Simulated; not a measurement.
The system is Cu3SbS4.

```
CELL_PARAMETERS angstrom
-2.69555 2.69555 5.38165
2.69555 -2.69555 5.38165
2.69555 2.69555 -5.38165
ATOMIC_POSITIONS crystal
Sb 0.00000 0.00000 0.00000
Cu 0.50000 0.50000 0.00000
Cu 0.75000 0.25000 0.50000
Cu 0.25000 0.75000 0.50000
S 0.87469 0.38315 0.00000
S 0.12531 0.12531 0.50846
S 0.38315 0.87469 0.00000
S 0.61685 0.61685 0.49154
```

* Program: an electronic-structure code
* Task: relaxation of cell and atoms
* Functional: PBEsol
* Potentials or basis: built-in PAW
* Cutoff: 420 eV (not typed: the program's choice for these potentials)
* k mesh: 5 × 5 × 5
* Occupations: fermi-dirac, width 0.05 eV
* Spin: no spin polarisation

At the start: volume 19.55 Å³/atom.

Problem. Where does the relaxation end?

Solution. It ends after 6 steps and the volume is 18.96 Å³/atom (-3.0 %); space group I-42m (No. 121, to 0.05 Å).

The path:
```csv
step,energy change (eV),largest force (eV/Å),volume (Å³)
1,0.0000,0.8752,156.41
2,-0.1460,0.4074,154.81
3,-0.2053,0.0780,150.20
4,-0.2101,0.0212,151.52
5,-0.2102,0.0003,151.67
6,-0.2088,0.0003,151.67
```

Final structure:
```xyz
8
Lattice="-2.6697 2.6697 5.3201 2.6697 -2.6697 5.3201 2.6697 2.6697 -5.3201" Properties=species:S:1:pos:R:3 pbc="T T T"
Sb    0.0000    0.0000    0.0000
Cu    0.0000    0.0000    5.3201
Cu    0.0000    2.6697    2.6601
Cu    2.6697    0.0000    2.6601
S    -1.2427    1.2427    6.7443
S     1.4270    1.4270   -1.4242
S     1.2427   -1.2427    6.7443
S     1.2427    1.2427    3.8959
```

Caveat: the plane-wave basis is chosen anew once the cell has moved, so the energies of steps on either side of that aren't comparable; the run has no spin polarisation; the PAW data sets come from PBE, with cores solved anew for the run's functional, which leaves a small shift of forces and pressure.

Time and hardware: a run of the PBEsol cell relaxation behind this (8 atoms in its input) took 33 s of wall time on 4 threads of Arm Neoverse V2, with a peak memory of 0.61 GiB. Launch command: `dft run input.yaml --threads 4 --pin off --max-ram 11264MiB --backend cpu --events-out ev --progress --plain --runs-dir out`. The host was shared, so the time is rough. The program was a development build.
